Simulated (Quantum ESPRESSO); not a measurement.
# GeSe (Fm-3m) in Quantum ESPRESSO: real-space fields with LDA

Aim: the real-space fields of GeSe with LDA.

Everything below comes from runs of Quantum ESPRESSO 7.5. Logs are shortened: lines on timing, memory, paths and dates and some standing lists are left out, and cuts for length are marked.

## Step 1: Starting point

The structure is cubic, space group Fm-3m (No. 225). The conventional cell has a = 5.617 Å, b = 5.617 Å, c = 5.617 Å, α = 90.00°, β = 90.00°, γ = 90.00°. Se (site symmetry m-3m) has 6 Ge at 2.81 Å as nearest neighbours. Ge (site symmetry m-3m) is surrounded by 6 Se at 2.81 Å.

Measurements of this composition are mostly on another form, of space group No. 62.

## Step 2: Real-space fields, LDA, spin-orbit coupling, no magnetisation

pw.in reads:

```
&CONTROL
  calculation = 'scf'
  prefix = 'pwscf'
  outdir = './tmp'
  pseudo_dir = './pseudo'
  tprnfor = .true.
  tstress = .true.
  disk_io = 'low'
/
&SYSTEM
  ibrav = 0
  nat = 2
  ntyp = 2
  ecutwfc = 86
  nbnd = 44
  input_dft = 'pz'
  occupations = 'smearing'
  smearing = 'mv'
  degauss = 0.00183747
  noncolin = .true.
  lspinorb = .true.
/
&ELECTRONS
  conv_thr = 4d-10
  electron_maxstep = 120
  mixing_beta = 0.5
/
ATOMIC_SPECIES
Se    78.9710 Se.upf
Ge    72.6300 Ge.upf
CELL_PARAMETERS angstrom
   0.0000000000    2.8084536552    2.8084536552
   2.8084536552    0.0000000000    2.8084536552
   2.8084536552    2.8084536552    0.0000000000
ATOMIC_POSITIONS angstrom
Se     2.8084536552    2.8084536552    2.8084536552
Ge     0.0000000000    0.0000000000    0.0000000000
K_POINTS automatic
8 8 8 0 0 0
```

pp_density.in reads:

```
&INPUTPP
  prefix = 'pwscf'
  outdir = './tmp'
  filplot = 'density.dat'
  plot_num = 0
/
&PLOT
  nfile = 1
  filepp(1) = 'density.dat'
  iflag = 3
  output_format = 6
  fileout = 'density.cube'
/
```

pp_potential.in reads:

```
&INPUTPP
  prefix = 'pwscf'
  outdir = './tmp'
  filplot = 'potential.dat'
  plot_num = 11
/
&PLOT
  nfile = 1
  filepp(1) = 'potential.dat'
  iflag = 3
  output_format = 6
  fileout = 'potential.cube'
/
```

pp_potential_ks.in reads:

```
&INPUTPP
  prefix = 'pwscf'
  outdir = './tmp'
  filplot = 'potential_ks.dat'
  plot_num = 1
/
&PLOT
  nfile = 1
  filepp(1) = 'potential_ks.dat'
  iflag = 3
  output_format = 6
  fileout = 'potential_ks.cube'
/
```

Potentials or basis: PseudoDojo 0.4 FR PBE standard.

Command:

```
> OMP_NUM_THREADS=1 pw.x -in pw.in > pw.out
> OMP_NUM_THREADS=1 pp.x -in pp_density.in > pp_density.out
> OMP_NUM_THREADS=1 pp.x -in pp_potential.in > pp_potential.out
> OMP_NUM_THREADS=1 pp.x -in pp_potential_ks.in > pp_potential_ks.out
```

pw.out:

```text
This program is part of the open-source Quantum ESPRESSO suite
     for quantum simulation of materials; please cite
         "P. Giannozzi et al., J. Phys.:Condens. Matter 21 395502 (2009);
         "P. Giannozzi et al., J. Phys.:Condens. Matter 29 465901 (2017);
         "P. Giannozzi et al., J. Chem. Phys. 152 154105 (2020);
     in publications or presentations arising from this work. More details at

     IMPORTANT: XC functional enforced from input :
     Exchange-correlation= PZ
                           (   1   1   0   0   0   0   0)
     Any further DFT definition will be discarded
     Please, verify this is what you really want

     Message from routine setup:
     using ibrav=0 with symmetry is DISCOURAGED, use correct ibrav instead

     G-vector sticks info
     --------------------
     sticks:   dense  smooth     PW     G-vecs:    dense   smooth      PW
     Sum        1345    1345    379                32311    32311    5029

     Using Slab Decomposition

     bravais-lattice index     =            0
     lattice parameter (alat)  =       7.5055  a.u.
     unit-cell volume          =     298.9705 (a.u.)^3
     number of atoms/cell      =            2
     number of atomic types    =            2
     number of electrons       =        30.00
     number of Kohn-Sham states=           44
     kinetic-energy cutoff     =      86.0000  Ry
     charge density cutoff     =     344.0000  Ry
     scf convergence threshold =      4.0E-10
     mixing beta               =       0.5000
     number of iterations used =            8  plain     mixing
     Exchange-correlation= PZ
                           (   1   1   0   0   0   0   0)
     Non magnetic calculation with spin-orbit

     celldm(1)=   7.505526  celldm(2)=   0.000000  celldm(3)=   0.000000
     celldm(4)=   0.000000  celldm(5)=   0.000000  celldm(6)=   0.000000

     crystal axes: (cart. coord. in units of alat)
               a(1) = (   0.000000   0.707107   0.707107 )
               a(2) = (   0.707107   0.000000   0.707107 )
               a(3) = (   0.707107   0.707107   0.000000 )

     reciprocal axes: (cart. coord. in units 2 pi/alat)
               b(1) = ( -0.707107  0.707107  0.707107 )
               b(2) = (  0.707107 -0.707107  0.707107 )
               b(3) = (  0.707107  0.707107 -0.707107 )

     PseudoPot. # 1 for Se read from file:
     Se.upf
     Pseudo is Norm-conserving + core correction, Zval = 16.0
     Generated using ONCVPSP code by D. R. Hamann
     Using radial grid of 1214 points, 10 beta functions with:
                l(1) =   0
                l(2) =   0
                l(3) =   1
                l(4) =   1
                l(5) =   1
                l(6) =   1
[... 62 lines left out ...]
        k(   28) = (  -0.7071068   0.1767767  -0.0000000), wk =   0.0234375
        k(   29) = (  -0.7071068   0.3535534   0.0000000), wk =   0.0117188

     Dense  grid:    32311 G-vectors     FFT dimensions: (  45,  45,  45)

     Initial potential from superposition of free atoms

     starting charge      29.9991, renormalised to      30.0000
     Starting wfcs are   36 randomized atomic wfcs +    8 random wfcs

     Self-consistent Calculation

     iteration #  1     ecut=    86.00 Ry     beta= 0.50
     Davidson diagonalization with overlap
     ethr =  1.00E-02,  avg # of iterations =  7.4

     Threshold (ethr) on eigenvalues was too large:
     Diagonalizing with lowered threshold

     Davidson diagonalization with overlap
     ethr =  1.11E-04,  avg # of iterations =  5.4

     total energy              =    -419.70589351 Ry
     estimated scf accuracy    <       0.03406442 Ry
[... 62 lines left out ...]
     iteration #  9     ecut=    86.00 Ry     beta= 0.50
     Davidson diagonalization with overlap
     ethr =  2.02E-12,  avg # of iterations =  2.0

     End of self-consistent calculation

          k = 0.0000 0.0000 0.0000 (  4015 PWs)   bands (ev):

   -37.8750 -37.8750 -37.8750 -37.8750 -36.9853 -36.9853 -36.9853 -36.9853
   -36.9845 -36.9845 -14.9840 -14.9840 -14.9840 -14.9840 -14.4046 -14.4046
   -14.4046 -14.4046 -14.4041 -14.4041  -4.8677  -4.8677   4.3840   4.3840
     7.5215   7.5215   7.9219   7.9219   7.9219   7.9219  13.8056  13.8056
    14.2118  14.2118  14.2118  14.2118  16.1787  16.1787  16.1787  16.1787
    16.1997  16.1997  18.6374  18.6374
[... 165 lines left out ...]
   -37.8749 -37.8749 -37.8748 -37.8748 -36.9852 -36.9852 -36.9851 -36.9851
   -36.9842 -36.9842 -14.9839 -14.9839 -14.9825 -14.9825 -14.4075 -14.4075
   -14.4040 -14.4040 -14.3991 -14.3991  -3.0476  -3.0476   1.5552   1.5552
     4.1919   4.1919   6.4675   6.4675   7.0206   7.0206  13.4676  13.4676
    13.7223  13.7223  15.3559  15.3559  16.1905  16.1905  20.2000  20.2000
    21.2027  21.2027  23.5387  23.5388

          k =-0.7071 0.0000 0.0000 (  4040 PWs)   bands (ev):

   -37.8749 -37.8749 -37.8748 -37.8748 -36.9852 -36.9852 -36.9852 -36.9852
   -36.9842 -36.9842 -14.9842 -14.9842 -14.9825 -14.9825 -14.4087 -14.4087
   -14.4045 -14.4045 -14.3977 -14.3977  -3.0954  -3.0954   2.5934   2.5934
     3.7206   3.7206   5.8360   5.8360   6.0446   6.0446  12.9607  12.9607
    15.4185  15.4185  15.7707  15.7707  16.8806  16.8806  21.1672  21.1672
    23.2694  23.2694  23.6607  23.6607
[... 48 lines left out ...]
   -37.8749 -37.8749 -37.8748 -37.8748 -36.9852 -36.9852 -36.9851 -36.9851
   -36.9842 -36.9842 -14.9839 -14.9839 -14.9825 -14.9825 -14.4070 -14.4070
   -14.4035 -14.4035 -14.4000 -14.4000  -3.1389  -3.1389   1.2888   1.2888
     4.8426   4.8426   5.8555   5.8555   8.9951   8.9951  11.0197  11.0197
    14.1418  14.1418  15.3926  15.3926  17.3527  17.3527  17.8072  17.8072
    21.4647  21.4647  22.3502  22.3502

          k =-0.7071 0.1768-0.0000 (  4032 PWs)   bands (ev):

   -37.8748 -37.8748 -37.8748 -37.8748 -36.9852 -36.9852 -36.9852 -36.9852
   -36.9842 -36.9842 -14.9840 -14.9840 -14.9825 -14.9825 -14.4080 -14.4080
   -14.4042 -14.4042 -14.3985 -14.3985  -3.0457  -3.0457   2.0326   2.0326
     3.9569   3.9569   5.4706   5.4706   7.2234   7.2234  13.5342  13.5342
    13.8861  13.8861  15.9084  15.9084  16.5224  16.5224  20.3884  20.3884
    22.1676  22.1676  24.4458  24.4464

          k =-0.7071 0.3536 0.0000 (  4056 PWs)   bands (ev):

   -37.8748 -37.8748 -37.8748 -37.8748 -36.9852 -36.9852 -36.9851 -36.9851
   -36.9842 -36.9842 -14.9838 -14.9838 -14.9826 -14.9826 -14.4075 -14.4075
   -14.4035 -14.4035 -14.3996 -14.3996  -2.9928  -2.9928   1.6188   1.6188
     4.5729   4.5729   4.6574   4.6574   9.1321   9.1321  11.1507  11.1507
    15.4973  15.4973  15.6398  15.6398  17.2504  17.2504  17.3345  17.3345
    22.7814  22.7814  23.7416  23.7417

     the Fermi energy is    10.1126 ev

     WARNING: integrated charge=    30.00001780, expected=    30.00000000

!    total energy              =    -419.71382009 Ry
     estimated scf accuracy    <          7.9E-12 Ry
     smearing contrib. (-TS)   =       0.00000003 Ry
     internal energy E=F+TS    =    -419.71382012 Ry

     The total energy is F=E-TS. E is the sum of the following terms:
     one-electron contribution =    -203.19236945 Ry
     hartree contribution      =     115.18721269 Ry
     xc contribution           =     -90.47467807 Ry
     ewald contribution        =    -241.23398528 Ry

     convergence has been achieved in   9 iterations

     Forces acting on atoms (cartesian axes, Ry/au):

     atom    1 type  1   force =    -0.00000000    0.00000000   -0.00000000
     atom    2 type  2   force =    -0.00000000   -0.00000000   -0.00000000

     Total force =     0.000000     Total SCF correction =     0.000000

     Computing stress (Cartesian axis) and pressure

          total   stress  (Ry/bohr**3)                   (kbar)     P=      -39.63
  -0.00026940  -0.00000000  -0.00000000          -39.63       -0.00       -0.00
  -0.00000000  -0.00026940  -0.00000000           -0.00      -39.63       -0.00
  -0.00000000  -0.00000000  -0.00026940           -0.00       -0.00      -39.63

=------------------------------------------------------------------------------=
   JOB DONE.
=------------------------------------------------------------------------------=
```

pp_density.out:

```text
This program is part of the open-source Quantum ESPRESSO suite
     for quantum simulation of materials; please cite
         "P. Giannozzi et al., J. Phys.:Condens. Matter 21 395502 (2009);
         "P. Giannozzi et al., J. Phys.:Condens. Matter 29 465901 (2017);
         "P. Giannozzi et al., J. Chem. Phys. 152 154105 (2020);
     in publications or presentations arising from this work. More details at

     IMPORTANT: XC functional enforced from input :
     Exchange-correlation= PZ
                           (   1   1   0   0   0   0   0)
     Any further DFT definition will be discarded
     Please, verify this is what you really want

     G-vector sticks info
     --------------------
     sticks:   dense  smooth     PW     G-vecs:    dense   smooth      PW
     Sum        1345    1345    379                32311    32311    5029

     Using Slab Decomposition

     Calling punch_plot, plot_num =   0
     Writing data to file  density.dat
     Reading data from file  density.dat

     Writing data to be plotted to file density.cube
     Plot Type: 3D                     Output format: Gaussian cube

=------------------------------------------------------------------------------=
   JOB DONE.
=------------------------------------------------------------------------------=
```

pp_potential.out:

```text
This program is part of the open-source Quantum ESPRESSO suite
     for quantum simulation of materials; please cite
         "P. Giannozzi et al., J. Phys.:Condens. Matter 21 395502 (2009);
         "P. Giannozzi et al., J. Phys.:Condens. Matter 29 465901 (2017);
         "P. Giannozzi et al., J. Chem. Phys. 152 154105 (2020);
     in publications or presentations arising from this work. More details at

     IMPORTANT: XC functional enforced from input :
     Exchange-correlation= PZ
                           (   1   1   0   0   0   0   0)
     Any further DFT definition will be discarded
     Please, verify this is what you really want

     G-vector sticks info
     --------------------
     sticks:   dense  smooth     PW     G-vecs:    dense   smooth      PW
     Sum        1345    1345    379                32311    32311    5029

     Using Slab Decomposition

     Calling punch_plot, plot_num =  11
     Writing data to file  potential.dat
     Reading data from file  potential.dat

     Writing data to be plotted to file potential.cube
     Plot Type: 3D                     Output format: Gaussian cube

=------------------------------------------------------------------------------=
   JOB DONE.
=------------------------------------------------------------------------------=
```

Wall time 2.7 min (1 thread of Arm Neoverse V2, shared host); peak memory 0.28 GiB.

What came out:

* Free energy: -5710.4974 eV
* Pressure: -4.0 GPa
* Band gap on the k mesh: 0.13 eV, direct

Levels at points of the mesh, in eV from the valence-band top:
```tsv
k point	band 26	band 27	band 28	band 29	band 30	band 31	band 32	band 33	band 34	band 35
(0.00, 0.00, 0.00)	-2.51	-2.11	-2.11	-2.11	-2.11	3.77	3.77	4.18	4.18	4.18
(0.00, 0.00, -0.50)	-2.13	-1.85	-1.85	0.00	0.00	0.13	0.13	0.60	0.60	0.74
(0.00, -0.50, -0.50)	-6.31	-4.20	-4.20	-3.99	-3.99	2.93	2.93	5.39	5.39	5.74
```

Caveat: the potentials were made for another functional, which shifts forces and pressure; this smearing can shift energies of a crystal with a gap. A k mesh can miss the band edges.
